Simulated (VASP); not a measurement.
# AgI (Iodargyrite) (P6_3mc) in VASP: further runs

Aim: see how the results for AgI (Iodargyrite) move with the level of theory and the settings. Levels: HSE06, HSE03. Tasks: band structure.

Program: VASP 6.6.1. These are calculated values, not measurements. Logs are shortened: lines on timing, memory, paths and dates and some standing lists are left out, and cuts for length are marked.

## Step 1: Starting point

The structure is hexagonal, space group P6_3mc (No. 186). The conventional cell has a = 4.590 Å, b = 4.590 Å, c = 7.520 Å, α = 90.00°, β = 90.00°, γ = 120.00°. Around I (site symmetry 3m) lie 4 Ag at 2.78 to 2.82 Å. Ag (site symmetry 3m) is surrounded by 4 I at 2.78 to 2.82 Å.

## Step 2: Band structure, HSE06

POSCAR reads:

```
AgI
1.0
    4.5900000000      0.0000000000      0.0000000000
   -2.2950000000      3.9750566034      0.0000000000
    0.0000000000      0.0000000000      7.5200000000
I Ag
2 2
Direct
    0.3333333333      0.6666666667      0.5000000000
    0.6666666667      0.3333333333      0.0000000000
    0.3333333333      0.6666666667      0.1300000000
    0.6666666667      0.3333333333      0.6300000000
```

INCAR.step1 reads:

```
PREC = Accurate
ENCUT = 520
EDIFF = 1E-5
ISMEAR = 0
SIGMA = 0.02
LREAL = False
LASPH = True
NELM = 80
ALGO = Normal
ISIF = 2
LWAVE = True
LCHARG = False
LMAXMIX = 4
NBANDS = 26
GGA = PE
KPAR = 4
```

INCAR.step2 reads:

```
PREC = Accurate
ENCUT = 520
EDIFF = 1E-6
ISMEAR = 0
SIGMA = 0.02
LREAL = False
LASPH = True
NELM = 80
ALGO = Normal
ISIF = 2
LWAVE = False
LCHARG = False
LMAXMIX = 4
GGA = PE
LHFCALC = True
HFSCREEN = 0.2
PRECFOCK = Fast
NBANDS = 26
ISTART = 1
KPAR = 4
```

KPOINTS reads:

```
Automatic mesh
0
Gamma
  6 6 4
```

KPOINTS_OPT reads:

```
path GMKGALHA,LM,KH
10
line-mode
reciprocal
 0.0000000000  0.0000000000  0.0000000000  G
 0.5000000000  0.0000000000  0.0000000000  M

 0.5000000000  0.0000000000  0.0000000000  M
 0.3333333333  0.3333333333  0.0000000000  K

 0.3333333333  0.3333333333  0.0000000000  K
 0.0000000000  0.0000000000  0.0000000000  G

 0.0000000000  0.0000000000  0.0000000000  G
 0.0000000000  0.0000000000  0.5000000000  A

 0.0000000000  0.0000000000  0.5000000000  A
 0.5000000000  0.0000000000  0.5000000000  L

 0.5000000000  0.0000000000  0.5000000000  L
 0.3333333333  0.3333333333  0.5000000000  H

 0.3333333333  0.3333333333  0.5000000000  H
 0.0000000000  0.0000000000  0.5000000000  A

 0.5000000000  0.0000000000  0.5000000000  L
 0.5000000000  0.0000000000  0.0000000000  M

 0.3333333333  0.3333333333  0.0000000000  K
 0.3333333333  0.3333333333  0.5000000000  H
```

Potentials or basis: VASP PAW PBE potentials, release 64 (I, Ag).

The run is started by

```bash
$ cat potpaw_PBE.64/I/POTCAR potpaw_PBE.64/Ag/POTCAR > POTCAR
$ cp INCAR.step1 INCAR
$ mpirun -np 4 vasp_std > vasp.out
$ cp INCAR.step2 INCAR
$ mpirun -np 4 vasp_std > vasp.out
```

OUTCAR:

```text
PREC = Accurate
   ENCUT = 520
   EDIFF = 1E-6
   ISMEAR = 0
   LREAL = False
   LASPH = True
   NELM = 80
   ISIF = 2
   GGA = PE
   LHFCALC = True
   HFSCREEN = 0.2
   PRECFOCK = Fast
   ISTART = 1

 ion  position               nearest neighbor table
   1  0.333  0.667  0.500-   3 2.78   4 2.82   4 2.82   4 2.82
   2  0.667  0.333  0.000-   4 2.78   3 2.82   3 2.82   3 2.82
   3  0.333  0.667  0.130-   1 2.78   2 2.82   2 2.82   2 2.82
   4  0.667  0.333  0.630-   2 2.78   1 2.82   1 2.82   1 2.82

  LATTYP: Found a hexagonal cell.
 ALAT       =     4.5900000000
 C/A-ratio  =     1.6383442266

  Lattice vectors:

 A1 = (   4.5900000000,   0.0000000000,   0.0000000000)
 A2 = (  -2.2950000000,   3.9750566034,   0.0000000000)
 A3 = (   0.0000000000,   0.0000000000,   7.5200000000)

Analysis of symmetry for initial positions (statically):
=====================================================================
 Subroutine PRICEL returns:
 Original cell was already a primitive cell.

 Routine SETGRP: Setting up the symmetry group for a
 hexagonal supercell.

 Subroutine GETGRP returns: Found 12 space group operations
 (whereof  6 operations were pure point group operations)
 out of a pool of 24 trial point group operations.

The static configuration has the point symmetry C_3v.
 The point group associated with its full space group is C_6v.

Analysis of symmetry for dynamics (positions and initial velocities):
=====================================================================
 Subroutine PRICEL returns:
 Original cell was already a primitive cell.

 Routine SETGRP: Setting up the symmetry group for a
 hexagonal supercell.

 Subroutine GETGRP returns: Found 12 space group operations
 (whereof  6 operations were pure point group operations)
 out of a pool of 24 trial point group operations.

The dynamic configuration has the point symmetry C_3v.
 The point group associated with its full space group is C_6v.

 Subroutine INISYM returns: Found 12 space group operations
 (whereof  6 operations are pure point group operations),
 and found     1 'primitive' translations

----------------------------------------------------------------------------------------

                                     Primitive cell

  volume of cell :     137.2062

  direct lattice vectors                    reciprocal lattice vectors
     4.590000000  0.000000000  0.000000000     0.217864924  0.125784372  0.000000000
    -2.295000000  3.975056603  0.000000000     0.000000000  0.251568745  0.000000000
     0.000000000  0.000000000  7.520000000     0.000000000  0.000000000  0.132978723

  length of vectors
     4.590000000  4.590000000  7.520000000     0.251568745  0.251568745  0.132978723

  position of ions in fractional coordinates (direct lattice)
     0.333333333  0.666666667  0.500000000
     0.666666667  0.333333333  0.000000000
     0.333333333  0.666666667  0.130000000
     0.666666667  0.333333333  0.630000000

  ion indices of the primitive-cell ions
   primitive index   ion index
                 1           1
                 2           2
                 3           3
                 4           4

----------------------------------------------------------------------------------------

 KPOINTS: Automatic mesh

Automatic generation of k-mesh.
 Grid dimensions read from file:
 generate k-points for:    6    6    4

 Generating k-lattice:

  Cartesian coordinates                     Fractional coordinates (reciprocal lattice)
     0.036310821  0.020964062  0.000000000     0.166666667  0.000000000  0.000000000
     0.000000000  0.041928124  0.000000000     0.000000000  0.166666667  0.000000000
     0.000000000  0.000000000  0.033244681     0.000000000  0.000000000  0.250000000

  Length of vectors
     0.041928124  0.041928124  0.033244681

  Shift w.r.t. Gamma in fractional coordinates (k-lattice)
     0.000000000  0.000000000  0.000000000

 Subroutine IBZKPT returns following result:
 ===========================================

 Found     21 irreducible k-points:

 Following reciprocal coordinates:
            Coordinates               Weight
  0.000000  0.000000  0.000000      1.000000
  0.166667 -0.000000  0.000000      6.000000
  0.333333  0.000000  0.000000      6.000000
  0.500000 -0.000000  0.000000      3.000000
  0.166667  0.166667  0.000000      6.000000
  0.333333  0.166667  0.000000     12.000000
[... 13 lines left out ...]
  0.333333  0.166667  0.500000     12.000000
  0.333333  0.333333  0.500000      2.000000
   k-points           NKPTS =     21   k-points in BZ     NKDIM =    144   number of bands    NBANDS=     26
   number of dos      NEDOS =    301   number of ions     NIONS =      4
   total plane-waves  NPLWV =  72576
   dimension x,y,z NGX =    36 NGY =   36 NGZ =   56
   dimension x,y,z NGXF=    72 NGYF=   72 NGZF=  112
   ions per type =               2   2
   NGX,Y,Z   is equivalent  to a cutoff of  13.04, 13.04, 12.38 a.u.
   NGXF,Y,Z  is equivalent  to a cutoff of  26.08, 26.08, 24.76 a.u.
 SYSTEM =  unknown system
   PREC   = accura    normal or accurate (medium, high low for compatibility)
   ISTART =      1    job   : 0-new  1-cont  2-samecut
   ICHARG =      0    charge: 1-file 2-atom 10-const
   ISPIN  =      1    spin polarized calculation?
   LNONCOLLINEAR =      F non collinear calculations
   LSORBIT =      F    spin-orbit coupling
   LASPH  =      T    aspherical Exc in radial PAW
   ENCUT  =  520.0 eV  38.22 Ry    6.18 a.u.   8.53  8.53 13.98*2*pi/ulx,y,z
   NELM   =     80;   NELMIN=  2; NELMDL=  0     # of ELM steps
   EDIFF  = 0.1E-05   stopping-criterion for ELM
   LREAL  =      F    real-space projection
   EDIFFG = 0.1E-04   stopping-criterion for IOM
   NSW    =      0    number of steps for IOM
   IBRION =     -1    ionic relax: 0-MD 1-quasi-New 2-CG
   NFREE  =      0    steps in history (QN), initial steepest desc. (CG)
   ISIF   =      2    stress and relaxation
   ISYM   =      3    0-nonsym 1-usesym 2-fastsym
   POTIM  = 0.5000    time-step for ionic-motion
   TEBEG  =    0.0;   TEEND  =   0.0 temperature during run
   PSTRESS=    0.0 pullay stress
   NELECT =      36.0000    total number of electrons
   NUPDOWN=      -1.0000    fix difference up-down
   EMIN   =  10.00;   EMAX   =-10.00  energy-range for DOS
   EFERMI =   0.00;   METHOD = LEGACY
   ISMEAR =     0;   SIGMA  =   0.02  broadening in eV -4-tet -1-fermi 0-gaus
   EFERMI_NEDOS =   21; number of points for ismear=-14 and -15
   IALGO  =     38    algorithm
   IMIX   =      1    mixing-type and parameters
     AMIX     =   0.40;   BMIX     =  1.00
     AMIX_MAG =   1.60;   BMIX_MAG =  1.00
  volume/ion in A,a.u.               =      34.30       231.48
  Fermi-wavevector in a.u.,A,eV,Ry     =   1.048056  1.980538 14.944923  1.098421
  Thomas-Fermi vector in A             =   2.182962
   LORBIT       =      0    0 simple, 1 ext, 2 COOP (PROOUT), +10 PAW based schemes
   GGA     = PE    functional components
   LHFCALC =     T    Hartree Fock is set to
   PRECFOCK=fast      Normal, Fast or Accurate (Low or Medium for compatibility)
   ENCUT4O =  -1.0   cutoff for four orbital integrals eV
   NKREDX  =     1    reduce k-point grid by
   NKREDY  =     1    reduce k-point grid by
   NKREDZ  =     1    reduce k-point grid by
   AEXX    =    0.2500 exact exchange contribution
   HFSCREEN=    0.2000 screening length (either q_TF or 0.3 A-1)
   HFSCREENC=   0.2000 screening length for correlation (either q_TF or 0.3 A-1)
   ENCUTFOCK=  -1.0 apply spherical cutoff to Coloumb kernel
   IVDW    =     0    specifies the selected vdW correction
   LEPSILON=     F    determine dielectric tensor
   LRPA    =     F    only Hartree local field effects (RPA)
 non-spin polarized calculation
 Gauss-broadening in eV      SIGMA  =   0.02
  energy-cutoff  :      520.00
  volume of cell :      137.21
 maximum number of plane-waves:      3730
 NGX is ok and might be reduce to    36
  NGX = 20; NGY = 20; NGZ = 32

 number of electron      36.0000011 magnetization

 Free energy of the ion-electron system (eV)
  ---------------------------------------------------
  ext. energy  EPLUGINS =         0.00000000
  ---------------------------------------------------
  free energy    TOTEN  =       -11.47116504 eV

  energy without entropy =      -11.47116504  energy(sigma->0) =      -11.47116504

 E-fermi :   2.4949     XC(G=0):  -6.9985

 val. band max:        2.3477880665   @ k =   0.0000   0.0000   0.0000
 cond. band min:       4.8752220410   @ k =   0.0000   0.0000   0.0000
 fundamental gap:      2.5274339746
 Fermi energy:         2.4949247058

 k-point     1 :       0.0000    0.0000    0.0000
  band No.  band energies     occupation
      1     -11.3475      2.00000
      2     -11.0178      2.00000
      3      -2.4808      2.00000
      4      -2.4082      2.00000
      5      -2.4082      2.00000
      6      -2.2304      2.00000
[... 18 lines left out ...]
     25      10.2741      0.00000
     26      10.9332      0.00000

 k-point     2 :       0.1667   -0.0000    0.0000
  band No.  band energies     occupation
      1     -11.2777      2.00000
      2     -10.9843      2.00000
      3      -2.4352      2.00000
      4      -2.4150      2.00000
      5      -2.3658      2.00000
      6      -2.2142      2.00000
[... 18 lines left out ...]
     25      10.4568      0.00000
     26      10.8328      0.00000

 k-point     3 :       0.3333    0.0000    0.0000
  band No.  band energies     occupation
      1     -11.1215      2.00000
      2     -10.9272      2.00000
      3      -2.4252      2.00000
      4      -2.3193      2.00000
      5      -2.2903      2.00000
      6      -2.0815      2.00000
[... 485 lines left out ...]
 k-point    20 :       0.3333    0.1667    0.5000
  band No.  band energies     occupation
      1     -10.9677      2.00000
      2     -10.9677      2.00000
      3      -2.3659      2.00000
      4      -2.3659      2.00000
      5      -2.1384      2.00000
      6      -2.1384      2.00000
[... 18 lines left out ...]
     25      11.1083      0.00000
     26      11.1083      0.00000

 k-point    21 :       0.3333    0.3333    0.5000
  band No.  band energies     occupation
      1     -10.9396      2.00000
      2     -10.9396      2.00000
      3      -2.2730      2.00000
      4      -2.2730      2.00000
      5      -2.1921      2.00000
      6      -2.1921      2.00000
[... 18 lines left out ...]
     25      11.6758      0.00000
     26      11.6758      0.00000

------------------------ aborting loop because EDIFF is reached ----------------------------------------

  FORCE on cell =-STRESS in cart. coord.  units (eV):
  Direction    XX          YY          ZZ          XY          YZ          ZX
  --------------------------------------------------------------------------------------
  -------------------------------------------------------------------------------------
  Total        1.1737276      1.1737276      1.6823783      0.0000000      0.0000000     -0.0000000
  in kB       13.7057894     13.7057894     19.6453782      0.0000000      0.0000000     -0.0000000
  external PRESSURE =      15.6856523 kB  Pullay stress =       0.0000000 kB

 VOLUME and BASIS-vectors are now :
 -----------------------------------------------------------------------------
  energy-cutoff  :      520.00
  volume of cell :      137.21
      direct lattice vectors                 reciprocal lattice vectors
     4.590000000  0.000000000  0.000000000     0.217864924  0.125784372  0.000000000
    -2.295000000  3.975056603  0.000000000     0.000000000  0.251568745  0.000000000
     0.000000000  0.000000000  7.520000000     0.000000000  0.000000000  0.132978723

 POSITION                                       TOTAL-FORCE (eV/Angst)
 -----------------------------------------------------------------------------------
     -0.00000      2.65004      3.76000        -0.000000      0.000000      0.081483
      2.29500      1.32502      0.00000         0.000000      0.000000      0.081483
     -0.00000      2.65004      0.97760        -0.000000     -0.000000     -0.081483
      2.29500      1.32502      4.73760         0.000000      0.000000     -0.081483
 -----------------------------------------------------------------------------------
    total drift:                               -0.000000      0.000012      0.000234

  FREE ENERGIE OF THE ION-ELECTRON SYSTEM (eV)
  ---------------------------------------------------
  free  energy   TOTEN  =       -11.4711650417 eV

  energy  without entropy=      -11.4711650417  energy(sigma->0) =      -11.47116504
```

Wall time 2.1 h (4 MPI ranks of AMD EPYC 9R14 (Zen 4), shared host); peak memory 0.63 GiB.

Results:

| Property | Result |
| --- | --- |
| Free energy | -11.4712 eV |
| Pressure | 1.6 GPa |
| Largest force | 0.081 eV/Å |
| Band gap on the k mesh | 2.53 eV, direct |
| Band gap along the path | 2.53 eV, direct |

Forces in eV/Å, atoms in the order of the input:
```
I    0.000  0.000  0.081
I    0.000  0.000  0.081
Ag   0.000  0.000 -0.081
Ag   0.000  0.000 -0.081
```

Levels at the corners of the path, in eV from the valence-band top:
```
point  band 14  band 15  band 16  band 17  band 18  band 19  band 20  band 21  band 22  band 23
    Γ    -0.80    -0.80    -0.03     0.00     0.00     2.53     3.88     6.97     6.97     7.10
    M    -2.89    -2.41    -1.93    -1.12    -0.72     4.55     4.75     5.84     7.17     7.36
    M    -2.89    -2.41    -1.93    -1.12    -0.72     4.55     4.75     5.84     7.17     7.36
    K    -3.06    -2.85    -1.67    -1.67    -1.37     5.33     5.86     5.86     7.86     7.97
    K    -3.06    -2.85    -1.67    -1.67    -1.37     5.33     5.86     5.86     7.86     7.97
    Γ    -0.80    -0.80    -0.03     0.00     0.00     2.53     3.88     6.97     6.97     7.10
    Γ    -0.80    -0.80    -0.03     0.00     0.00     2.53     3.88     6.97     6.97     7.10
    A    -1.86    -0.41    -0.41    -0.41    -0.41     3.87     3.87     6.84     6.84     7.28
    A    -1.86    -0.41    -0.41    -0.41    -0.41     3.87     3.87     6.84     6.84     7.28
    L    -3.25    -1.32    -1.32    -1.32    -1.32     4.39     4.39     6.05     6.05     8.59
    L    -3.25    -1.32    -1.32    -1.32    -1.32     4.39     4.39     6.05     6.05     8.59
    H    -3.27    -2.09    -2.09    -1.21    -1.21     5.16     5.16     6.72     6.72     7.21
    H    -3.27    -2.09    -2.09    -1.21    -1.21     5.16     5.16     6.72     6.72     7.21
    A    -1.86    -0.41    -0.41    -0.41    -0.41     3.87     3.87     6.84     6.84     7.28
    L    -3.25    -1.32    -1.32    -1.32    -1.32     4.39     4.39     6.05     6.05     8.59
    M    -2.89    -2.41    -1.93    -1.12    -0.72     4.55     4.75     5.84     7.17     7.36
    K    -3.06    -2.85    -1.67    -1.67    -1.37     5.33     5.86     5.86     7.86     7.97
    H    -3.27    -2.09    -2.09    -1.21    -1.21     5.16     5.16     6.72     6.72     7.21
```

Caveat: the PAW data sets were made with another functional, which shifts forces and pressure a little; spin-orbit coupling is left out, which moves the levels of the heavy elements.

## Step 3: Band structure, HSE03

POSCAR is that of step 2.

INCAR.step1 is that of step 2.

INCAR.step2, as its differences from that of step 2:

```diff
@@ -15,3 +15,3 @@
 LHFCALC = True
-HFSCREEN = 0.2
+HFSCREEN = 0.3
 PRECFOCK = Fast
```

KPOINTS is that of step 2.

KPOINTS_OPT is that of step 2.

Potentials or basis: VASP PAW PBE potentials, release 64 (I, Ag).

The run is started by

```bash
$ cat potpaw_PBE.64/I/POTCAR potpaw_PBE.64/Ag/POTCAR > POTCAR
$ cp INCAR.step1 INCAR
$ mpirun -np 4 vasp_std > vasp.out
$ cp INCAR.step2 INCAR
$ mpirun -np 4 vasp_std > vasp.out
```

Run time: 1.9 h. Hardware: 4 MPI ranks of AMD EPYC 9R14 (Zen 4), shared host; peak memory 0.63 GiB.

It converged, with:

| Property | Result |
| --- | --- |
| Free energy | -11.0603 eV |
| Pressure | 1.6 GPa |
| Largest force | 0.082 eV/Å |
| Band gap on the k mesh | 2.31 eV, direct |
| Band gap along the path | 2.31 eV, direct |

Forces in eV/Å, atoms in the order of the input:
```
I    0.000  0.000  0.082
I    0.000  0.000  0.082
Ag   0.000  0.000 -0.082
Ag   0.000  0.000 -0.082
```

Stress tensor (GPa, compression positive):
```
1.43 0.00 0.00
0.00 1.43 0.00
0.00 0.00 2.03
```

Levels at the corners of the path, in eV from the valence-band top:
```
point  band 15  band 16  band 17  band 18  band 19  band 20  band 21  band 22
    Γ    -0.79    -0.03     0.00     0.00     2.31     3.65     6.73     6.73
    M    -2.38    -1.90    -1.11    -0.71     4.31     4.52     5.61     6.92
    M    -2.38    -1.90    -1.11    -0.71     4.31     4.52     5.61     6.92
    K    -2.81    -1.64    -1.64    -1.35     5.11     5.60     5.60     7.62
    K    -2.81    -1.64    -1.64    -1.35     5.11     5.60     5.60     7.62
    Γ    -0.79    -0.03     0.00     0.00     2.31     3.65     6.73     6.73
    Γ    -0.79    -0.03     0.00     0.00     2.31     3.65     6.73     6.73
    A    -0.40    -0.40    -0.40    -0.40     3.64     3.64     6.59     6.59
    A    -0.40    -0.40    -0.40    -0.40     3.64     3.64     6.59     6.59
    L    -1.30    -1.30    -1.30    -1.30     4.16     4.16     5.81     5.81
    L    -1.30    -1.30    -1.30    -1.30     4.16     4.16     5.81     5.81
    H    -2.06    -2.06    -1.19    -1.19     4.92     4.92     6.48     6.48
    H    -2.06    -2.06    -1.19    -1.19     4.92     4.92     6.48     6.48
    A    -0.40    -0.40    -0.40    -0.40     3.64     3.64     6.59     6.59
    L    -1.30    -1.30    -1.30    -1.30     4.16     4.16     5.81     5.81
    M    -2.38    -1.90    -1.11    -0.71     4.31     4.52     5.61     6.92
    K    -2.81    -1.64    -1.64    -1.35     5.11     5.60     5.60     7.62
    H    -2.06    -2.06    -1.19    -1.19     4.92     4.92     6.48     6.48
```

Caveat: the PAW data sets were made with another functional, which shifts forces and pressure a little; spin-orbit coupling is left out, which moves the levels of the heavy elements.
